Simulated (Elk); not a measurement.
GaAs: equation of state with PBEsol

GaAs:

```
As Ga
1.0
    -2.47805    2.63170    1.48483
     2.47805   -2.63170    1.48483
     2.47805    2.63170   -1.48483
As Ga
1 1
Direct
  0.95242 0.95242 0.00000
  0.60206 0.10206 0.50000
```

Measurements of this composition are mostly on another form, of space group No. 216.

* Program: Elk 11.2.3 (patched build)
* Task: equation of state
* Functional: PBEsol
* Potentials or basis: APW+lo converged
* rgkmax: 10
* k mesh: 10 × 10 × 10
* Occupations: fermi-dirac, width 0.05 eV
* Spin: no spin polarisation

- Equilibrium volume: 18.30 Å³/atom
- Bulk modulus at fixed shape and positions: 75 GPa
- Pressure derivative of the bulk modulus: 4.4

Energy against volume, from the lowest point:
```csv
volume (Å³/atom),energy (meV/atom)
18.205,0.00
18.592,0.98
18.979,5.48
19.367,13.15
19.754,23.64
20.141,36.64
20.529,51.88
```

All runs of the series together: 64 min on 2 threads of Intel(R) Xeon(R) Platinum 8488C (Sapphire Rapids) (shared host).

Caveat: the cell was scaled at fixed shape and fractional positions, which overstates the stiffness of a crystal with free parameters, most of all of layers and chains.
